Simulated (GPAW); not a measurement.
MgF2:

```
CELL_PARAMETERS angstrom
3.24485 0.00000 0.00000
0.00000 1.41536 3.49563
0.00000 -1.41536 3.49563
ATOMIC_POSITIONS crystal
Mg 0.50000 0.98712 0.98712
F 0.50000 0.70012 0.70012
F 0.00000 0.43776 0.43776
```

The cell comes from a database or a generator and needn't be the stable form of this composition.

Base run:

```yaml
Program: GPAW 26.7.0
Functional: LDA
Potentials_or_basis: the program's PAW data sets (release 1.2.1) made for this functional
Cutoff: 800 eV
Basis: pw
k_mesh: 8 × 10 × 10
Occupations: gaussian, width 0.1 eV
Spin: no spin polarisation
```

Its results: band gap on the k mesh 5.30 eV, indirect (least direct gap 5.85 eV); pressure -10.5 GPa; largest force 0.063 eV/Å.

Problem. The run is repeated on the same cell with these changes: functional from LDA to PBE; potentials or basis from the program's PAW data sets (release 1.2.1) made for this functional to GPAW PAW data sets (gpaw-data 1.2.1). What comes out?

Solution. Band gap on the k mesh 5.61 eV, indirect (least direct gap 6.16 eV); pressure -1.7 GPa; largest force 0.047 eV/Å.

A k mesh can miss the band edges.

Wall times with 3 atoms in the input: PBE single point, 1.9 min; LDA single point, 1.9 min. They ran on one thread of Arm Neoverse V1. Each time covers all that its run computed. The hosts were shared with other jobs, which can slow a run.
